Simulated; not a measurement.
# CsAu: changes ranked by their effect on the pressure

```yaml
crystal:
  lattice:
    - [4.25800, 0.00000, 0.00000]
    - [0.00000, 4.25800, 0.00000]
    - [0.00000, 0.00000, 4.25800]
  atoms:
    - { symbol: Cs, position: [0.50000, 0.50000, 0.50000] }
    - { symbol: Au, position: [0.00000, 0.00000, 0.00000] }
```

Atom numbers follow the list: Cs1, Au2.

The structure is an experimental refinement, used without relaxation.

Computed with DFT, PBE, all-electron LAPW, scalar-relativistic.

Settings: a Γ-centred 10×10×10 k mesh, Fermi–Dirac smearing of 0.05 eV, basis error target 0.5 meV/atom, no spin polarisation.

Spin–orbit coupling is off unless a change turns it on.

In this reference run the pressure is 1.0 GPa (positive in compression). Each change below is made alone, on the same k mesh, with fractional coordinates held unless an atom is moved; x, y and z are the Cartesian axes.

(1) One change shifts the pressure by -3.1 GPa. Which?
A. x and y strained by +1.5 %, z held
B. functional lda
C. x and y strained by -3 %, z held
D. atom 2 (Au) moved by (0.1155, 0.1155, 0.1155) Å
E. functional pbesol
F. functional r2scan

Results:

(1) B. The others give: x and y strained by +1.5 %, z held, -0.4 GPa; x and y strained by -3 %, z held, +1.0 GPa; functional pbesol, -1.8 GPa; atom 2 (Au) moved by (0.1155, 0.1155, 0.1155) Å, +0.1 GPa; functional r2scan, -0.8 GPa.

Cost: 7 timed runs behind this (inputs of 2 atoms) took 24 to 58 s of wall time each (median 30 s), on one thread (processor not recorded). The program was a development build.
